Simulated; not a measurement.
**Fe: the effect of functional**

The system is Fe.

```xyz
1
Lattice="-1.4713 1.4713 1.4713 1.4713 -1.4713 1.4713 1.4713 1.4713 -1.4713" Properties=species:S:1:pos:R:3 pbc="T T T"
Fe    0.0000    0.0000    0.0000
```

The cell isn't the ideal one: volume scaled by 1.06.

Alike in all runs:

| Quantity | Value |
| --- | --- |
| Program | unnamed code |
| Task | single point |
| Potentials or basis | all-electron LAPW, scalar-relativistic |
| Cutoff | 289 eV (chosen from the basis error) |
| Basis error allowed | 0.001 eV/atom |
| k mesh | 13 × 13 × 13 |
| Occupations | fermi-dirac, width 0.05 eV |
| Spin | collinear spin, ferromagnetic start |
| Starting moments | [3.0] μB |

Problem. One run gave: pressure -13.0 GPa; moment 2.68 μB. Which functional did it use?
A. r2SCAN
B. LDA
C. PBEsol

Solution. A.

| functional | pressure (GPa) | moment (μB) |
| --- | --- | --- |
| LDA | -29.8 | 2.39 |
| PBEsol | -21.3 | 2.50 |
| r2SCAN | -13.0 | 2.68 |

Runs at the PBE level aren't shown here.

Wall time of the runs: LDA single point, 6.4 s; PBEsol single point, 8.9 s; r2SCAN single point, 15 s. They ran on 2 threads of Arm Neoverse V1. This isn't a like-for-like benchmark. The hosts were shared with other jobs. The program was a development build.
